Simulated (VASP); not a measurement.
# TlCl (Fm-3m) in VASP: notebook

The runs below take TlCl through single point, with HSE(alpha, omega).

All numbers are computed with VASP 6.6.1; they aren't measurements. Logs are shortened: lines on timing, memory, paths and dates and some standing lists are left out, and cuts for length are marked.

### 1 The crystal as given

It takes space group Fm-3m (No. 225, cubic). Conventional cell: a = 6.439 Å, b = 6.439 Å, c = 6.439 Å, α = 90.00°, β = 90.00°, γ = 90.00°. Tl (site symmetry m-3m) is surrounded by 6 Cl at 3.22 Å. Cl (site symmetry m-3m) is surrounded by 6 Tl at 3.22 Å.

The cell comes from a database or a generator and needn't be the stable form of this composition.

### 2 Single point, HSE(alpha, omega)

Input file POSCAR:

```
TlCl
1.0
    0.0000000000      3.2195507644      3.2195507644
    3.2195507644      0.0000000000      3.2195507644
    3.2195507644      3.2195507644      0.0000000000
Tl Cl
1 1
Direct
    0.0000000000      0.0000000000      0.0000000000
    0.5000000000      0.5000000000      0.5000000000
```

Input file INCAR.step1:

```
PREC = Accurate ; ENCUT = 520
EDIFF = 1E-5 ; ISMEAR = -1
SIGMA = 0.05 ; LREAL = F
LASPH = T ; NELM = 100
ALGO = Normal ; ISIF = 2
LWAVE = T ; LCHARG = F
NBANDS = 17 ; GGA = PE
```

Input file INCAR.step2:

```
PREC = Accurate ; ENCUT = 520
EDIFF = 1E-6 ; ISMEAR = -1
SIGMA = 0.05 ; LREAL = F
LASPH = T ; NELM = 100
ALGO = Normal ; ISIF = 2
LWAVE = F ; LCHARG = F
GGA = PE ; LHFCALC = T
HFSCREEN = 0.2 ; AEXX = 0.1
PRECFOCK = Fast ; NBANDS = 17
ISTART = 1
```

Input file KPOINTS:

```
regular mesh
0
Gamma
  4 4 4
```

Potentials or basis: VASP PAW PBE potentials, release 64 (Tl_d, Cl).

Launch:

```console
$ cat potpaw_PBE.64/Tl_d/POTCAR potpaw_PBE.64/Cl/POTCAR > POTCAR
$ cp INCAR.step1 INCAR
$ mpirun -np 1 vasp_std > vasp.out
$ cp INCAR.step2 INCAR
$ mpirun -np 1 vasp_std > vasp.out
```

OUTCAR:

```text
PREC = Accurate
   ENCUT = 520
   EDIFF = 1E-6
   ISMEAR = -1
   LREAL = F
   LASPH = T
   NELM = 100
   ISIF = 2
   GGA = PE
   LHFCALC = T
   HFSCREEN = 0.2
   AEXX = 0.1
   PRECFOCK = Fast
   ISTART = 1

 ion  position               nearest neighbor table
   1  0.000  0.000  0.000-   2 3.22   2 3.22   2 3.22   2 3.22   2 3.22   2 3.22
   2  0.500  0.500  0.500-   1 3.22   1 3.22   1 3.22   1 3.22   1 3.22   1 3.22

  LATTYP: Found a face centered cubic cell.
 ALAT       =     6.4391015288

  Lattice vectors:

 A1 = (   0.0000000000,   3.2195507644,   3.2195507644)
 A2 = (   3.2195507644,   0.0000000000,   3.2195507644)
 A3 = (   3.2195507644,   3.2195507644,   0.0000000000)

Analysis of symmetry for initial positions (statically):
=====================================================================
 Subroutine PRICEL returns:
 Original cell was already a primitive cell.

 Routine SETGRP: Setting up the symmetry group for a
 face centered cubic supercell.

 Subroutine GETGRP returns: Found 48 space group operations
 (whereof 48 operations were pure point group operations)
 out of a pool of 48 trial point group operations.

The static configuration has the point symmetry O_h .

Analysis of symmetry for dynamics (positions and initial velocities):
=====================================================================
 Subroutine PRICEL returns:
 Original cell was already a primitive cell.

 Routine SETGRP: Setting up the symmetry group for a
 face centered cubic supercell.

 Subroutine GETGRP returns: Found 48 space group operations
 (whereof 48 operations were pure point group operations)
 out of a pool of 48 trial point group operations.

The dynamic configuration has the point symmetry O_h .

 Subroutine INISYM returns: Found 48 space group operations
 (whereof 48 operations are pure point group operations),
 and found     1 'primitive' translations

----------------------------------------------------------------------------------------

                                     Primitive cell

  volume of cell :      66.7446

  direct lattice vectors                    reciprocal lattice vectors
     0.000000000  3.219550764  3.219550764    -0.155301170  0.155301170  0.155301170
     3.219550764  0.000000000  3.219550764     0.155301170 -0.155301170  0.155301170
     3.219550764  3.219550764  0.000000000     0.155301170  0.155301170 -0.155301170

  length of vectors
     4.553132356  4.553132356  4.553132356     0.268989517  0.268989517  0.268989517

  position of ions in fractional coordinates (direct lattice)
     0.000000000  0.000000000  0.000000000
     0.500000000  0.500000000  0.500000000

  ion indices of the primitive-cell ions
   primitive index   ion index
                 1           1
                 2           2

----------------------------------------------------------------------------------------

 KPOINTS: regular mesh

Automatic generation of k-mesh.
 Grid dimensions read from file:
 generate k-points for:    4    4    4

 Generating k-lattice:

  Cartesian coordinates                     Fractional coordinates (reciprocal lattice)
    -0.038825292  0.038825292  0.038825292     0.250000000  0.000000000  0.000000000
     0.038825292 -0.038825292  0.038825292     0.000000000  0.250000000  0.000000000
     0.038825292  0.038825292 -0.038825292     0.000000000  0.000000000  0.250000000

  Length of vectors
     0.067247379  0.067247379  0.067247379

  Shift w.r.t. Gamma in fractional coordinates (k-lattice)
     0.000000000  0.000000000  0.000000000

 Subroutine IBZKPT returns following result:
 ===========================================

 Found      8 irreducible k-points:

 Following reciprocal coordinates:
            Coordinates               Weight
  0.000000  0.000000  0.000000      1.000000
  0.250000  0.000000  0.000000      8.000000
  0.500000  0.000000  0.000000      4.000000
  0.250000  0.250000  0.000000      6.000000
  0.500000  0.250000  0.000000     24.000000
 -0.250000  0.250000  0.000000     12.000000
  0.500000  0.500000  0.000000      3.000000
 -0.250000  0.500000  0.250000      6.000000
   k-points           NKPTS =      8   k-points in BZ     NKDIM =     64   number of bands    NBANDS=     17
   number of dos      NEDOS =    301   number of ions     NIONS =      2
   total plane-waves  NPLWV =  46656
   dimension x,y,z NGX =    36 NGY =   36 NGZ =   36
   dimension x,y,z NGXF=    72 NGYF=   72 NGZF=   72
   ions per type =               1   1
   NGX,Y,Z   is equivalent  to a cutoff of  13.14, 13.14, 13.14 a.u.
   NGXF,Y,Z  is equivalent  to a cutoff of  26.29, 26.29, 26.29 a.u.
 SYSTEM =  unknown system
   PREC   = accura    normal or accurate (medium, high low for compatibility)
   ISTART =      1    job   : 0-new  1-cont  2-samecut
   ICHARG =      0    charge: 1-file 2-atom 10-const
   ISPIN  =      1    spin polarized calculation?
   LNONCOLLINEAR =      F non collinear calculations
   LSORBIT =      F    spin-orbit coupling
   LASPH  =      T    aspherical Exc in radial PAW
   ENCUT  =  520.0 eV  38.22 Ry    6.18 a.u.   8.47  8.47  8.47*2*pi/ulx,y,z
   NELM   =    100;   NELMIN=  2; NELMDL=  0     # of ELM steps
   EDIFF  = 0.1E-05   stopping-criterion for ELM
   LREAL  =      F    real-space projection
   EDIFFG = 0.1E-04   stopping-criterion for IOM
   NSW    =      0    number of steps for IOM
   IBRION =     -1    ionic relax: 0-MD 1-quasi-New 2-CG
   NFREE  =      0    steps in history (QN), initial steepest desc. (CG)
   ISIF   =      2    stress and relaxation
   ISYM   =      3    0-nonsym 1-usesym 2-fastsym
   POTIM  = 0.5000    time-step for ionic-motion
   TEBEG  =    0.0;   TEEND  =   0.0 temperature during run
   PSTRESS=    0.0 pullay stress
   NELECT =      20.0000    total number of electrons
   NUPDOWN=      -1.0000    fix difference up-down
   EMIN   =  10.00;   EMAX   =-10.00  energy-range for DOS
   EFERMI =   0.00;   METHOD = LEGACY
   ISMEAR =    -1;   SIGMA  =   0.05  broadening in eV -4-tet -1-fermi 0-gaus
   EFERMI_NEDOS =   21; number of points for ismear=-14 and -15
   IALGO  =     38    algorithm
   IMIX   =      1    mixing-type and parameters
     AMIX     =   0.40;   BMIX     =  1.00
     AMIX_MAG =   1.60;   BMIX_MAG =  1.00
  volume/ion in A,a.u.               =      33.37       225.21
  Fermi-wavevector in a.u.,A,eV,Ry     =   1.095501  2.070197 16.328665  1.200123
  Thomas-Fermi vector in A             =   2.231826
   LORBIT       =      0    0 simple, 1 ext, 2 COOP (PROOUT), +10 PAW based schemes
   GGA     = PE    functional components
   LHFCALC =     T    Hartree Fock is set to
   PRECFOCK=fast      Normal, Fast or Accurate (Low or Medium for compatibility)
   ENCUT4O =  -1.0   cutoff for four orbital integrals eV
   NKREDX  =     1    reduce k-point grid by
   NKREDY  =     1    reduce k-point grid by
   NKREDZ  =     1    reduce k-point grid by
   AEXX    =    0.1000 exact exchange contribution
   HFSCREEN=    0.2000 screening length (either q_TF or 0.3 A-1)
   HFSCREENC=   0.2000 screening length for correlation (either q_TF or 0.3 A-1)
   ENCUTFOCK=  -1.0 apply spherical cutoff to Coloumb kernel
   IVDW    =     0    specifies the selected vdW correction
   LEPSILON=     F    determine dielectric tensor
   LRPA    =     F    only Hartree local field effects (RPA)
 non-spin polarized calculation
  energy-cutoff  :      520.00
  volume of cell :       66.74
 maximum number of plane-waves:      1812
 NGX is ok and might be reduce to    36
  NGX = 18; NGY = 18; NGZ = 18

 number of electron      20.0000001 magnetization

 Free energy of the ion-electron system (eV)
  ---------------------------------------------------
  ext. energy  EPLUGINS =         0.00000000
  ---------------------------------------------------
  free energy    TOTEN  =        -6.55618326 eV

  energy without entropy =       -6.55618326  energy(sigma->0) =       -6.55618326

 E-fermi :   2.5274     XC(G=0):  -7.6229

 val. band max:        1.3854769069   @ k =   0.5000   0.0000   0.0000
 cond. band min:       4.1162594537   @ k =   0.5000   0.0000   0.0000
 fundamental gap:      2.7307825467
 Fermi energy:         2.5273519870

 k-point     1 :       0.0000    0.0000    0.0000
  band No.  band energies     occupation
      1     -13.0642      2.00000
      2      -8.8908      2.00000
      3      -8.8908      2.00000
      4      -8.8908      2.00000
      5      -8.8722      2.00000
      6      -8.8722      2.00000
[... 9 lines left out ...]
     16      10.7416      0.00000
     17      11.5929      0.00000

 k-point     2 :       0.2500    0.0000    0.0000
  band No.  band energies     occupation
      1     -12.9807      2.00000
      2      -8.8978      2.00000
      3      -8.8978      2.00000
      4      -8.8911      2.00000
      5      -8.8663      2.00000
      6      -8.8663      2.00000
[... 9 lines left out ...]
     16      11.7686      0.00000
     17      14.2380      0.00000

 k-point     3 :       0.5000    0.0000    0.0000
  band No.  band energies     occupation
      1     -12.8939      2.00000
      2      -8.9181      2.00000
      3      -8.9181      2.00000
      4      -8.8935      2.00000
      5      -8.8468      2.00000
      6      -8.8468      2.00000
[... 9 lines left out ...]
     16      13.7081      0.00000
     17      13.7081      0.00000

 k-point     4 :       0.2500    0.2500    0.0000
  band No.  band energies     occupation
      1     -12.9728      2.00000
      2      -8.9028      2.00000
      3      -8.8728      2.00000
      4      -8.8646      2.00000
      5      -8.8646      2.00000
      6      -8.8607      2.00000
[... 9 lines left out ...]
     16      13.4815      0.00000
     17      13.5030      0.00000

 k-point     5 :       0.5000    0.2500    0.0000
  band No.  band energies     occupation
      1     -12.9081      2.00000
      2      -8.8971      2.00000
      3      -8.8828      2.00000
      4      -8.8620      2.00000
      5      -8.8425      2.00000
      6      -8.8252      2.00000
[... 9 lines left out ...]
     16      14.1965      0.00000
     17      14.2236      0.00000

 k-point     6 :      -0.2500    0.2500    0.0000
  band No.  band energies     occupation
      1     -12.9156      2.00000
      2      -8.9024      2.00000
      3      -8.8902      2.00000
      4      -8.8801      2.00000
      5      -8.8617      2.00000
      6      -8.8323      2.00000
[... 9 lines left out ...]
     16      12.8330      0.00000
     17      13.6397      0.00000

 k-point     7 :       0.5000    0.5000    0.0000
  band No.  band energies     occupation
      1     -12.9217      2.00000
      2      -8.9148      2.00000
      3      -8.8491      2.00000
      4      -8.8355      2.00000
      5      -8.8355      2.00000
      6      -8.7569      2.00000
[... 9 lines left out ...]
     16      14.6189      0.00000
     17      15.4048      0.00000

 k-point     8 :      -0.2500    0.5000    0.2500
  band No.  band energies     occupation
      1     -12.9007      2.00000
      2      -8.8817      2.00000
      3      -8.8773      2.00000
      4      -8.8773      2.00000
      5      -8.8355      2.00000
      6      -8.7797      2.00000
[... 9 lines left out ...]
     16      14.2121      0.00000
     17      15.4046      0.00000

------------------------ aborting loop because EDIFF is reached ----------------------------------------

  FORCE on cell =-STRESS in cart. coord.  units (eV):
  Direction    XX          YY          ZZ          XY          YZ          ZX
  --------------------------------------------------------------------------------------
  -------------------------------------------------------------------------------------
  Total        0.3307346      0.3307346      0.3307346     -0.0000000     -0.0000000     -0.0000000
  in kB        7.9391561      7.9391561      7.9391561     -0.0000000     -0.0000000     -0.0000000
  external PRESSURE =       7.9391561 kB  Pullay stress =       0.0000000 kB

 VOLUME and BASIS-vectors are now :
 -----------------------------------------------------------------------------
  energy-cutoff  :      520.00
  volume of cell :       66.74
      direct lattice vectors                 reciprocal lattice vectors
     0.000000000  3.219550764  3.219550764    -0.155301170  0.155301170  0.155301170
     3.219550764  0.000000000  3.219550764     0.155301170 -0.155301170  0.155301170
     3.219550764  3.219550764  0.000000000     0.155301170  0.155301170 -0.155301170

 POSITION                                       TOTAL-FORCE (eV/Angst)
 -----------------------------------------------------------------------------------
      0.00000      0.00000      0.00000        -0.000000     -0.000000     -0.000000
      3.21955      3.21955      3.21955         0.000000      0.000000      0.000000
 -----------------------------------------------------------------------------------
    total drift:                               -0.000000     -0.000000     -0.000000

  FREE ENERGIE OF THE ION-ELECTRON SYSTEM (eV)
  ---------------------------------------------------
  free  energy   TOTEN  =        -6.5561832633 eV

  energy  without entropy=       -6.5561832633  energy(sigma->0) =       -6.55618326
```

Run time: 78 s. Hardware: 1 thread of Intel Xeon 6975P-C (Granite Rapids), shared host; peak memory 0.3 GiB.

What came out:

| Item | Value |
| --- | --- |
| Free energy | -6.5562 eV |
| Pressure | 0.8 GPa |
| Band gap on the k mesh | 2.73 eV, direct |

Caveat: the k mesh is coarse (spacing up to 0.42 Å⁻¹), so the values aren't converged, least of all with exact exchange; the PAW data sets were made with another functional, which shifts forces and pressure a little; spin-orbit coupling is left out, which as a rule narrows the gap of such compounds by several tenths of an eV.

[end of part 1 of 2]
